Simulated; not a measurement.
Input

```yaml
crystal:
  lattice:
    - [0.0, 2.5422164298, 2.5422164298]
    - [2.5422164298, 0.0, 2.5422164298]
    - [2.5422164298, 2.5422164298, 0.0]
  atoms:
    - { symbol: Th, position: [0.0, 0.0, 0.0] }
hamiltonian:
  xc: r2scan
  pseudopotentials:
    kind: paw
    paw:
      Th: "pseudopotentials/Th.paw"
basis:
  ecutwfc: 500
  fft_grid_basis: typed
kpoints:
  mp_grid: { grid: [18, 18, 18], shift: [0, 0, 0] }
magnetization:
  spin_polarized: false
scf:
  occupations: { method: fermi_dirac, width: 0.1 }
```

Terminal output

```
Engine: dft, x86_64-unknown-linux-gnu
Pseudopotentials: kind: paw
Pseudopotential: Th, paw, valence charge 12, recommended cutoff 500 eV (meta_gga) 
Functional definition: r2SCAN
  parameter k0 = 0.174
  parameter k1 = 0.065
  parameter a1 = 4.9479
  exchange = r2scan_x(k0 = k0, k1 = k1, a1 = a1)
  correlation = r2scan_c
Crystal: 1 atoms, lattice volume = 32.860 Å³
Basis set: ecut = 500 eV, 869 PW (Γ), exchange–correlation on 108×108×108 points (64 copies of the dense FFT grid, shifted against one another)
Bands: 10, of which v1, the nominal top of the filled ones, is band 6 counted from 1 (5 counted from 0)
Symmetry: 48 space group operations
Space group: Fm-3m (ITA 225), of the structure as read, at distance tolerance 3.2e-5 Å
k-points: 195 of 5832
Non-local potential: Th, projectors of the file, l = 0: 3, l = 1: 2, l = 2: 2, l = 3: 3
PAW form: soft (Blöchl's): semilocal exchange-correlation on the pseudo side does not see the compensation charge
PAW frozen core: Th, regenerated for the run's functional (the file was generated under x = pbe(κ = 0.804, μ = 0.2195149727645171), c = pbe(β = 0.06672455060314922))
PAW one-centre angular grid: Th, 974 points (default); XC on 160 Gauss nodes
Initial density: superposition of atomic densities (neutral atoms: chi_scale 0, normalization atom), corrected by the library's trained network
Initial wavefunctions: pseudopotential atomic-orbital guess
Functional: x = r2scan, c = r2scan; τ floored in thin density (d = 2e-4 eV/Å³)
SCF iter   1: F=—  HF=-13244.520766 eV  |F-HF|=—  |Δ(HF+E_count)|=         —  Δρ=7.17e-3  dr2=1.89e-2  dr2_τ=3.36e-3  ethr=1.77e-3  ⟨swp⟩=4.2  Hψ=10041  notcnv=0
SCF iter   2: F=—  HF=-13244.572394 eV  |F-HF|=—  |Δ(HF+E_count)|=   5.16e-2  Δρ=4.20e-3  dr2=5.09e-3  dr2_τ=1.88e-4  ethr=1.57e-4  ⟨swp⟩=2.1  Hψ=5280  notcnv=0
SCF iter   3: F=—  HF=-13244.574743 eV  |F-HF|=—  |Δ(HF+E_count)|=   2.35e-3  Δρ=5.97e-4  dr2=7.41e-5  dr2_τ=1.21e-5  ethr=4.24e-5  ⟨swp⟩=2.2  Hψ=3717  notcnv=0
SCF iter   4: F=—  HF=-13244.574864 eV  |F-HF|=—  |Δ(HF+E_count)|=   1.21e-4  Δρ=1.03e-4  dr2=2.37e-6  dr2_τ=1.76e-7  ethr=6.18e-7  ⟨swp⟩=2.0  Hψ=3215  notcnv=0
SCF iter   5: F=—  HF=-13244.574866 eV  |F-HF|=—  |Δ(HF+E_count)|=   1.57e-6  Δρ=2.47e-5  dr2=1.20e-7  dr2_τ=4.56e-9  ethr=1.97e-8  ⟨swp⟩=2.0  Hψ=2998  notcnv=0
SCF iter   6: F=-13244.574866 eV  HF=-13244.574866 eV  |F-HF|=1.05e-8  |Δ(HF+E_count)|=   3.40e-7  Δρ=5.36e-6  dr2=6.06e-9  dr2_τ=1.16e-9  ethr=8.33e-10  ⟨swp⟩=2.9  Hψ=4571  notcnv=0
SCF 1 converged in 6 iterations: F = -13244.574866 eV  dr2 = 6.06e-9
SCF converged after 6 iterations
Free energy (F): -13244.574866 eV
Harris-Foulkes:  -13244.574866 eV  (|F-HF|=1.05e-8)
Internal energy: -13244.534395 eV  (E = F + TS)
E sigma→0 (E₀):  -13244.554631 eV
Entropy (-TS):   -0.040470 eV (-40.470 meV/atom)
Fermi energy:    15.430363 eV
--- Per-component energies (eV) ---
  E_band       = -10.225422
  E_kinetic    = 224.264216
  E_local      = -323.021602  (includes V_loc(G=0)·N_el)
  E_nonlocal   = 156.503256
  E_hartree    = 79.645601
  E_xc         = -371.859560
  E_vxc        = -194.792014  (∫ρ·V_xc dr)
  E_paw        = -12075.307873  (= ΣΔE_a)
  E_vpaw       = -42.580033  (= ΣTr[D̂ρ^β])
  E_aug_tail   = -0.000000  (compensation charges beyond the density's cutoff)
  E_vtau       = 10.110088  (kinetic-family band-sum trace: ∫τ·v_τ [+ j·A + Jᵃ·Aᵃ] dr)
  E_ewald      = -934.906232
  E_core_change = 0.147799  (= ΣΔE_core)
  E_smearing   = -0.040470  (= −TS)
  E_closure    = 0.000000  (closes the sum)
  Σ components = -13244.574866   (vs F -13244.574866, Δ=0.00e0)
```

The run behind this took 1.5 s on 4 threads (processor not recorded). The program was a development build.
